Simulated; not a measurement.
Input and command of a calculation (plane waves; scalar-relativistic PAW potentials unless the input names others):

```yaml
crystal:
  lattice:
    - [-2.1088564975, 2.1088564975, 3.8248959594]
    - [2.1088564975, -2.1088564975, 3.8248959594]
    - [2.1088564975, 2.1088564975, -3.8248959594]
  atoms:
    - { symbol: Tl, position: [0.0, 0.0, 0.0] }
    - { symbol: Pd, position: [0.75, 0.25, 0.5] }
    - { symbol: Pd, position: [0.25, 0.75, 0.5] }
    - { symbol: Pd, position: [0.5, 0.5, 0.0] }
basis:
  ecutwfc: 420
kpoints:
  mp_grid: { grid: [16, 16, 16] }
hamiltonian:
  xc: pbe
scf:
  occupations: { method: fermi_dirac, width: 0.3 }
  n_extra_bands: 0
  max_iter: 60
output:
  forces: true
  eigenvalues: true
  stress: true
```

```bash
dft run input.yaml --threads 1 --pin off --max-ram 2560MiB --backend cpu --events-out ev --progress --plain --runs-dir out
```

Question: What is wrong with this input?

Answer: The program refuses it, because of too few bands (scf.n_extra_bands: not typed → 0). Also changed, but not at fault: scf.occupations: {"method": "gaussian", "width": 0.1} → {"method": "fermi_dirac", "width": 0.3}. With the sound run's settings it is accepted.

Abridged log:
```
Error: inconsistent input (scf.n_extra_bands, scf.occupations.method): n_bands = 34 leaves no empty band above the 34 bands per channel that the deck's 67 electrons occupy, and the occupations search for the Fermi level (a smearing at a finite width, or tetrahedra): a level found among occupied bands alone can fill a metal as an insulator; raise scf.n_extra_bands until at least 35 bands are solved (omitted, it auto-derives to 44) (see scf.n_extra_bands in the input reference)
```